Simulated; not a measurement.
Br: the effect of functional

Br:

```xyz
4
Lattice="3.4075 -2.3531 0.0000 3.4075 2.3531 0.0000 0.0000 0.0000 8.8168" Properties=species:S:1:pos:R:3 pbc="T T T"
Br    3.4075    0.6349    3.4394
Br    3.4075    1.7182    7.8478
Br    3.4075   -0.6349    5.3774
Br    3.4075   -1.7182    0.9690
```

The cell isn't the ideal one: volume scaled by 1.04.

Alike in all runs:

```yaml
Program: an electronic-structure code
Task: single point
Potentials_or_basis: all-electron LAPW, scalar-relativistic
Cutoff: 307 eV (chosen from the basis error)
Basis_error_allowed: 0.002 eV/atom
k_mesh: 7 × 7 × 3
Occupations: fermi-dirac, width 0.05 eV
Spin: no spin polarisation
```

| functional | gap on the mesh (eV) | pressure (GPa) | largest force (eV/Å) |
| --- | --- | --- | --- |
| LDA | 1.65 | -2.1 | 0.29 |
| PBEsol | 1.73 | -0.9 | 0.30 |
| r2SCAN | ? | ? | ? |

What does the run with functional r2SCAN give?

gap on the mesh 2.10 eV; pressure -0.4 GPa; largest force 0.17 eV/Å.

Caveats: an odd mesh through Γ misses points on the zone boundary, where band edges often lie.

Wall-clock times with 4 atoms in the input: LDA single point, 32 s; PBEsol single point, 32 s; r2SCAN single point, 35 s. They ran on 2 threads of Arm Neoverse V2. This isn't a like-for-like benchmark. The hosts were shared with other jobs. The program was a development build.
